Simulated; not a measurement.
Crystal: YS.

```
CELL_PARAMETERS angstrom
0.00000 2.74365 2.74365
2.74365 0.00000 2.74365
2.74365 2.74365 0.00000
ATOMIC_POSITIONS crystal
Y 0.50000 0.50000 0.50000
S 0.00000 0.00000 0.00000
```

| Quantity | Value |
| --- | --- |
| Program | unnamed code |
| Task | single point |
| Functional | PBE |
| Potentials or basis | built-in PAW |
| Cutoff | 420 eV (not typed: the program's choice for these potentials) |
| k mesh | 8 × 8 × 8 |
| Occupations | fermi-dirac, width 0.05 eV |
| Spin | no spin polarisation |

On this cell: pressure 2.4 GPa; largest force zero by symmetry; band gap on the k mesh none (metal or under the smearing width).

The same run follows on a disturbed copy (atoms moved at random, drawn with an rms of 0.05 Å):

```
CELL_PARAMETERS angstrom
0.00000 2.74365 2.74365
2.74365 0.00000 2.74365
2.74365 2.74365 0.00000
ATOMIC_POSITIONS crystal
Y 0.49795 0.50090 0.49032
S 0.99014 0.01013 0.00429
```

Task: What does the disturbed cell give?

Result: The energy (extrapolated to zero smearing) moves by +8.3 meV/atom; pressure 2.6 GPa; largest force 0.497 eV/Å; band gap on the k mesh none (metal or under the smearing width).

Forces in eV/Å, atoms in the order of the input:
```
Y    0.480  0.125  0.029
S   -0.480 -0.125 -0.029
```

Stress tensor (GPa, compression positive):
```
 2.95 -0.03 -0.01
-0.03  2.40  0.00
-0.01  0.00  2.36
```

Run times: of two timed runs behind this (PBE single point; inputs of 2 atoms), the shorter took 0.53 s of wall time and the longer 4.5 s, on 2 threads of Arm Neoverse V2. Launch command: `dft run input.yaml --threads 2 --pin off --max-ram 5120MiB --backend cpu --events-out ev --progress --plain --runs-dir out`. The hosts were shared, so the times are rough. The program was a development build.
